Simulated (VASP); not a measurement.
The system is InTe.

```xyz
2
Lattice="0.0000 3.0800 3.0800 3.0800 0.0000 3.0800 3.0800 3.0800 0.0000" Properties=species:S:1:pos:R:3 pbc="T T T"
In    0.0000    0.0000    0.0000
Te    3.0800    3.0800    3.0800
```

| Property | Result |
| --- | --- |
| Program | VASP 6.6.1 |
| Task | relaxation of cell and atoms |
| Functional | PBE |
| Potentials or basis | VASP PAW PBE potentials, release 64 (In_d, Te) |
| Cutoff | 600 eV |
| k mesh | 12 × 12 × 12 |
| Occupations | gaussian, width 0.1 eV |
| Spin | no spin polarisation |

At the start: pressure 2.8 GPa; volume 29.22 Å³/atom.

Question: Where does the relaxation end?

Answer: Over 19 steps the energy falls by 15.1 meV/atom and the volume is 31.05 Å³/atom (+6.3 %); space group Fm-3m (No. 225, to 0.05 Å).

The path:
```csv
step,energy change (eV),largest force (eV/Å),pressure (GPa),volume (Å³)
1,0.0000,0.0000,2.81,58.44
2,-0.0291,0.0000,-0.45,62.87
3,-0.0303,0.0000,-0.14,62.11
4,-0.0302,0.0000,0.10,61.93
5,-0.0303,0.0000,0.04,62.00
6,-0.0302,0.0000,0.05,62.00
7,-0.0303,0.0000,0.08,62.01
8,-0.0303,0.0000,0.06,62.01
9,-0.0303,0.0000,0.06,62.01
10,-0.0303,0.0000,0.06,62.01
11,-0.0303,0.0000,0.06,62.01
12,-0.0303,0.0000,0.06,62.01
13,-0.0303,0.0000,0.06,62.01
14,-0.0303,0.0000,0.07,62.01
15,-0.0303,0.0000,0.07,62.01
16,-0.0303,0.0000,0.05,62.02
17,-0.0303,0.0000,0.05,62.03
18,-0.0303,0.0000,0.03,62.06
19,-0.0303,0.0000,0.00,62.11
```

Final structure:
```xyz
2
Lattice="0.0000 3.1432 3.1432 3.1432 0.0000 3.1432 3.1432 3.1432 0.0000" Properties=species:S:1:pos:R:3 pbc="T T T"
In    0.0000    0.0000    0.0000
Te    3.1432    3.1432    3.1432
```

Run time: the PBE cell relaxation behind this (2 atoms in its input) took 6.5 min of wall time on one MPI rank of AMD EPYC 7R13 (Zen 3). Launch command: `mpirun -np 1 vasp_std > vasp.out`. The host was shared, so the time is rough.
